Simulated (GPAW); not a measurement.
# AlPt (Pm-3m) in GPAW: equation of state with r2SCAN

Aim: the equation of state of AlPt with r2SCAN.

Everything below comes from runs of GPAW 26.7.0. Logs are shortened: lines on timing, memory, paths and dates and some standing lists are left out, and cuts for length are marked. The log counts tension as positive stress, the text compression.

**1. The structure**

It takes space group Pm-3m (No. 221, cubic). The conventional cell has a = 3.092 Å, b = 3.092 Å, c = 3.092 Å, α = 90.00°, β = 90.00°, γ = 90.00°. Pt (site symmetry m-3m) has 8 Al at 2.68 Å as nearest neighbours. Around Al (site symmetry m-3m) lie 8 Pt at 2.68 Å.

Measurements of this composition are mostly on another form, of space group No. 198.

**2. Equation of state, r2SCAN**

Contents of run.py:

```python
from ase import Atoms
from ase.eos import EquationOfState
from ase.io import Trajectory
from ase.units import GPa
from gpaw import GPAW, PW

atoms = Atoms(['Pt', 'Al'],
              cell=[[3.091546, 0.0, 0.0],
                    [0.0, 3.091546, 0.0],
                    [0.0, 0.0, 3.091546]],
              scaled_positions=[[0.5, 0.5, 0.5],
                                [0.0, 0.0, 0.0]],
              pbc=True)

traj = Trajectory('eos.traj', 'w')
volumes, energies = [], []
for x in [0.94, 0.96, 0.98, 1.0, 1.02, 1.04, 1.06]:
    a = atoms.copy()
    a.set_cell(atoms.cell * x**(1 / 3), scale_atoms=True)
    calc = GPAW(mode=PW(600),
                xc='MGGA_X_R2SCAN+MGGA_C_R2SCAN',
                kpts={'size': (9, 9, 9), 'gamma': True},
                occupations={'name': 'fermi-dirac', 'width': 0.05},
                nbands=20,
                convergence={'density': 1e-05, 'energy': 1e-05},
                maxiter=150,
                txt=f'eos-{x:.2f}.txt')
    a.calc = calc
    energies.append(a.get_potential_energy(force_consistent=True))
    volumes.append(a.get_volume())
    p = -a.get_stress()[:3].mean() / GPa
    calc.write(f'eos-{x:.2f}.gpw')
    traj.write(a)
    print(f'{x:.2f} {volumes[-1]:10.4f} A^3 {energies[-1]:14.6f} eV {p:9.3f} GPa', flush=True)

v0, e0, B = EquationOfState(volumes, energies, eos='birchmurnaghan').fit()
print(f'V0 = {v0:.4f} A^3, E0 = {e0:.6f} eV, B0 = {B / GPa:.2f} GPa')
```

Potentials or basis: GPAW PAW data sets (gpaw-data 1.2.1), pw.

Run with:

```
> OMP_NUM_THREADS=1 python run.py
```

The program printed:

```text
__  _  _
 | _ |_)|_||  |
 |__||  | ||/\| - 26.7.0

Input parameters:
  mode=PW(ecut=600.0),
  convergence={'density': 1e-05, 'energy': 1e-05},
  kpts=MonkhorstPack(size=(9, 9, 9), gamma=True),
  maxiter=150,
  nbands=20,
  occupations=Occupations(name='fermi-dirac', width=0.05),
  xc=XC(name='MGGA_X_R2SCAN+MGGA_C_R2SCAN')

Diagonalizing LCAO Hamiltonian
Converting LCAO to pw mode
   .------.
  /|      |
 * |      |
 | |  Pt  |
 | .------.
 |/      /
 Al-----*

Atoms  # Å, Bohr magnetons
|   | symbol |        x |        y |        z |    initial magnetic moments |
|---|--------|----------|----------|----------|-----------------------------|
| 0 |     Pt | 1.514218 | 1.514218 | 1.514218 | ( 0.0000,  0.0000,  0.0000) |
| 1 |     Al | 0.000000 | 0.000000 | 0.000000 | ( 0.0000,  0.0000,  0.0000) |

Unit cell  # Å
| periodic |        x |        y |        z |  lengths |    angles |
|----------|----------|----------|----------|----------|-----------|
|      yes | 3.028436 | 0.000000 | 0.000000 | 3.028436 | 90.000000 |
|      yes | 0.000000 | 3.028436 | 0.000000 | 3.028436 | 90.000000 |
|      yes | 0.000000 | 0.000000 | 3.028436 | 3.028436 | 90.000000 |

Number of symmetries: 48
Symmetry operations  # r_c * U_cc + t_c -> r_c
|    | kind |            matrix            |
|----|------|------------------------------|
|  0 |  E   |  1, 0, 0,  0, 1, 0,  0, 0, 1 |
|  1 |  σ   |  1, 0, 0,  0, 1, 0,  0, 0,-1 |
|  2 |  σ   |  1, 0, 0,  0, 0, 1,  0, 1, 0 |
|  3 |  C4  |  1, 0, 0,  0, 0, 1,  0,-1, 0 |
|  4 |  C4  |  1, 0, 0,  0, 0,-1,  0, 1, 0 |
|  5 |  σ   |  1, 0, 0,  0, 0,-1,  0,-1, 0 |
|  6 |  σ   |  1, 0, 0,  0,-1, 0,  0, 0, 1 |
|  7 |  C2  |  1, 0, 0,  0,-1, 0,  0, 0,-1 |
|  8 |  σ   |  0, 1, 0,  1, 0, 0,  0, 0, 1 |
|  9 |  C2  |  0, 1, 0,  1, 0, 0,  0, 0,-1 |
| 10 |  C3  |  0, 1, 0,  0, 0, 1,  1, 0, 0 |
| 11 |  S6  |  0, 1, 0,  0, 0, 1, -1, 0, 0 |
| 12 |  S6  |  0, 1, 0,  0, 0,-1,  1, 0, 0 |
| 13 |  C3  |  0, 1, 0,  0, 0,-1, -1, 0, 0 |
| 14 |  C4  |  0, 1, 0, -1, 0, 0,  0, 0, 1 |
| 15 |  S4  |  0, 1, 0, -1, 0, 0,  0, 0,-1 |
| 16 |  C3  |  0, 0, 1,  1, 0, 0,  0, 1, 0 |
| 17 |  S6  |  0, 0, 1,  1, 0, 0,  0,-1, 0 |
| 18 |  σ   |  0, 0, 1,  0, 1, 0,  1, 0, 0 |
| 19 |  C4  |  0, 0, 1,  0, 1, 0, -1, 0, 0 |
| 20 |  C2  |  0, 0, 1,  0,-1, 0,  1, 0, 0 |
| 21 |  S4  |  0, 0, 1,  0,-1, 0, -1, 0, 0 |
| 22 |  S6  |  0, 0, 1, -1, 0, 0,  0, 1, 0 |
| 23 |  C3  |  0, 0, 1, -1, 0, 0,  0,-1, 0 |
| 24 |  S6  |  0, 0,-1,  1, 0, 0,  0, 1, 0 |
| 25 |  C3  |  0, 0,-1,  1, 0, 0,  0,-1, 0 |
| 26 |  C4  |  0, 0,-1,  0, 1, 0,  1, 0, 0 |
| 27 |  σ   |  0, 0,-1,  0, 1, 0, -1, 0, 0 |
| 28 |  S4  |  0, 0,-1,  0,-1, 0,  1, 0, 0 |
| 29 |  C2  |  0, 0,-1,  0,-1, 0, -1, 0, 0 |
| 30 |  C3  |  0, 0,-1, -1, 0, 0,  0, 1, 0 |
| 31 |  S6  |  0, 0,-1, -1, 0, 0,  0,-1, 0 |
| 32 |  C4  |  0,-1, 0,  1, 0, 0,  0, 0, 1 |
| 33 |  S4  |  0,-1, 0,  1, 0, 0,  0, 0,-1 |
| 34 |  S6  |  0,-1, 0,  0, 0, 1,  1, 0, 0 |
| 35 |  C3  |  0,-1, 0,  0, 0, 1, -1, 0, 0 |
| 36 |  C3  |  0,-1, 0,  0, 0,-1,  1, 0, 0 |
| 37 |  S6  |  0,-1, 0,  0, 0,-1, -1, 0, 0 |
| 38 |  σ   |  0,-1, 0, -1, 0, 0,  0, 0, 1 |
| 39 |  C2  |  0,-1, 0, -1, 0, 0,  0, 0,-1 |
| 40 |  σ   | -1, 0, 0,  0, 1, 0,  0, 0, 1 |
| 41 |  C2  | -1, 0, 0,  0, 1, 0,  0, 0,-1 |
| 42 |  C2  | -1, 0, 0,  0, 0, 1,  0, 1, 0 |
| 43 |  S4  | -1, 0, 0,  0, 0, 1,  0,-1, 0 |
| 44 |  S4  | -1, 0, 0,  0, 0,-1,  0, 1, 0 |
| 45 |  C2  | -1, 0, 0,  0, 0,-1,  0,-1, 0 |
| 46 |  C2  | -1, 0, 0,  0,-1, 0,  0, 0, 1 |
| 47 |  i   | -1, 0, 0,  0,-1, 0,  0, 0,-1 |

BZ-sampling:
  Number of BZ points: 729
  Number of IBZ points: 35

  Monkhorst-Pack size: [9, 9, 9]
  Monkhorst-Pack shift: [0, 0, 0]

K-points  # in reciprocal-cell coordinates
|     |                                coordinates |     weight |
|-----|--------------------------------------------|------------|
|   0 | (  0.00000000,   0.00000000,   0.00000000) | 0.00137174 |
|   1 | (  0.11111111,   0.00000000,   0.00000000) | 0.00823045 |
|   2 | (  0.11111111,   0.11111111,   0.00000000) | 0.01646091 |
|   3 | (  0.11111111,   0.11111111,   0.11111111) | 0.01097394 |
|   4 | (  0.22222222,   0.00000000,   0.00000000) | 0.00823045 |
|   5 | (  0.22222222,   0.11111111,   0.00000000) | 0.03292181 |
|   6 | (  0.22222222,   0.11111111,   0.11111111) | 0.03292181 |
|   7 | (  0.22222222,   0.22222222,   0.00000000) | 0.01646091 |
|   8 | (  0.22222222,   0.22222222,   0.11111111) | 0.03292181 |
|   9 | (  0.22222222,   0.22222222,   0.22222222) | 0.01097394 |
| ... |                                            |            |
|  34 | (  0.44444444,   0.44444444,   0.44444444) | 0.01097394 |

Plane wave coefficients: 943
Cutoff: 600.0 eV

Spin-components: 1 (collinear spins)
Bands:           20
Projectors:      11
Spin-degeneracy: 2
Datatype:        complex128

Parallelization:
  kpt:    1
  domain: 1
  band:   1

Density:
  Valence electrons: 19.0
  Components: 1
  Grid points: [18 18 18]
  Charge: 0.0  # |e|

Potential:
  Grid points: [18 18 18]

species:
  Pt:
    name:    Platinum
    Z:       78.0
    valence: 16
    core:    62
    charge:  0.0  # [|e|]
    compensation charges:
      type: gauss
      rc: 0.41  # [Å]
      lmax: 2
    cutoffs:
      filter: 2.26  # [Å]
      core: 2.26  # [Å]
    projectors
    | kind |    occ | energy [eV] | rcut [Å] |
    |------|--------|-------------|----------|
    |   6s |  1.000 |      -5.628 |    1.307 |
    |   5p |  6.000 |     -56.051 |    1.371 |
    |   6p |  0.000 |      -0.845 |    1.371 |
    |   5d |  9.000 |      -6.153 |    1.307 |
    |    s |        |      21.583 |    1.307 |
    |    d |        |      21.058 |    1.307 |

    Using partial waves for Pt as LCAO basis

  Al:
    name:    Aluminium
    Z:       13.0
    valence: 3
    core:    10
    charge:  0.0  # [|e|]
    compensation charges:
      type: gauss
      rc: 0.34  # [Å]
      lmax: 2
    cutoffs:
      filter: 1.91  # [Å]
      core: 2.36  # [Å]
    projectors
    | kind |    occ | energy [eV] | rcut [Å] |
    |------|--------|-------------|----------|
    |   3s |  2.000 |      -7.753 |    1.085 |
    |   3p |  1.000 |      -2.712 |    1.085 |
    |    s |        |      19.459 |    1.085 |
    |    p |        |      24.499 |    1.085 |
    |    d |        |       0.000 |    1.085 |

    Using partial waves for Al as LCAO basis

Reference energy: -506978.786032  # eV

eigensolver:
  PPCG
  Converge bands: occupied
  niter=2

density mixing:
  MSR1-Mixer
  Pratt-step length: 0.05
  Maximum mixing coefficient: 0.75
  Old densities: 10
  SVD Regularization: 0.005
  Good broyden scale: 1.0
  Trust region scale: 1.0
  Backstep threshold: 4.0
  History deletion threshold: 6.0
  Fourier metric: weight=20.0, sigma=0.015

occupation numbers:
  Fermi-Dirac:
    width: 0.0500  # eV

poisson solver:
  ecut: 4800.0  # eV

xc functional:
  name: MGGA_X_R2SCAN+MGGA_C_R2SCAN with 2 nearest neighbor stencil

convergence criteria:
[... 6 lines left out ...]
|iter     | |      energy | eigst |  dens |
|---------|-|-------------|-------|-------|
|iter:   1| |  -34.348000 | +0.39 |       |
|iter:   2| |  -30.843269 | -1.62 | -1.11 |
|iter:   3| |  -30.576979 | -2.24 | -1.19 |
|iter:   4| |  -30.526171 | -2.60 | -1.49 |
|iter:   5| |  -30.524558 | -3.03 | -1.98 |
|iter:   6| |  -30.524569 | -4.78 | -2.74 |
|iter:   7| |  -30.524644c| -5.15 | -3.14 |
|iter:   8| |  -30.524644c| -7.23 | -4.13 |
|iter:   9| |  -30.524643c| -8.48c| -4.56 |
|iter:  10| |  -30.524643c| -8.55c| -5.56c|

Converged in 10 steps
Energy contributions relative to reference atoms: (reference = -506978.786032)

Energy contributions:
  Kinetic:          12.173482
  Coulomb:         -10.258691
  Zero:             -0.520891
  External:          0.000000
  Xc:              -31.915369
  Entropy:          -0.006349
  Spinorbit:         0.000000
  ----------------------------
  Free energy:     -30.527818
  Extrapolated:    -30.524643

dipole moment: (-5.153756, -5.153756, -5.153756)  # |e|*Ang

Fermi level: 11.583
Eigenvalues  # (at kpt = [0.000, 0.000, 0.000])
| band index |      eig [eV] | occ [0-2] |
|------------|---------------|-----------|
|          0 |       -43.306 |     2.000 |
|          1 |       -43.306 |     2.000 |
|          2 |       -43.306 |     2.000 |
|          3 |        -1.102 |     2.000 |
|          4 |         5.246 |     2.000 |
|          5 |         5.246 |     2.000 |
[... 9 lines left out ...]
|         15 |        31.043 |     0.000 |
|         16 |        31.043 |     0.000 |
|        ... |               |           |
|         19 |        32.620 |     0.000 |

No gap
No difference between direct/indirect transitions

Stress tensor  # eV/Ang^3
|         x |         y |         z |
|-----------|-----------|-----------|
| -0.059769 |  0.000000 |  0.000000 |
|  0.000000 | -0.059769 |  0.000000 |
|  0.000000 |  0.000000 | -0.059769 |

# Writing to eos-0.94.gpw (mode='')
```

Wall time 3.8 min (1 thread of Arm Neoverse V2, shared host); peak memory 0.91 GiB.

Results:

```
Equilibrium volume : 14.50 Å³/atom (rough: see the caveat)
Bulk modulus       : 203 GPa (rough)
```

Energy against volume, from the lowest point:
```csv
volume (Å³/atom),energy (meV/atom)
13.888,17.51
14.183,4.45
14.478,0.00
14.774,3.24
15.069,13.31
15.365,29.50
15.660,51.09
```

Caveat: the PAW data sets were made with another functional, which shifts forces and pressure a little.
